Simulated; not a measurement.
Ti2C: opening a crack plane

Ti2C, R-3m, a = 3.078 Å, c = 14.463 Å. The structure is a Materials Project entry; whether it is the stable form wasn't checked. The program: r2SCAN, PAW, 500 eV, Γ-centred 17×17×4 mesh on 9 atoms, Gaussian smearing 0.15 eV; no spin polarisation. One cut on (001) per cell of 9 atoms is opened rigidly by x, between planes of Ti and Ti that stand 2.55 Å apart; y is the energy per area (8.205 Å², 1 eV/Å² = 16.02 J/m²).

| x (Å) | y (J/m²) |
| --- | --- |
| 0.00 | 0.000 |
| 0.25 | 0.143 |
| 0.50 | 0.493 |
| 1.00 | 1.449 |
| 2.00 | ? |
| 3.00 | 3.798 |
| 6.00 | 3.968 |

Fit the universal binding curve y = W[1 − (1 + x/l) e^(−x/l)] to the other rows, give the peak stress, and predict the missing value.

Least squares gives W = 4.08 J/m² and l = 0.777 Å. The stress dy/dx peaks at x = l with W/(e l) = 19.3 GPa, for rigid faces. At x = 2.00: x/l = 2.574, y = 2.968 J/m². The run gave 3.084 J/m², so the fit is 0.116 J/m² too low, within twice the rms miss on the fitted rows (0.084 J/m²).

Cost: 8 runs of about 25 core-minutes in all, on Intel Xeon Processor @ 2.50GHz (Skylake/Cascade Lake) (shared hosts).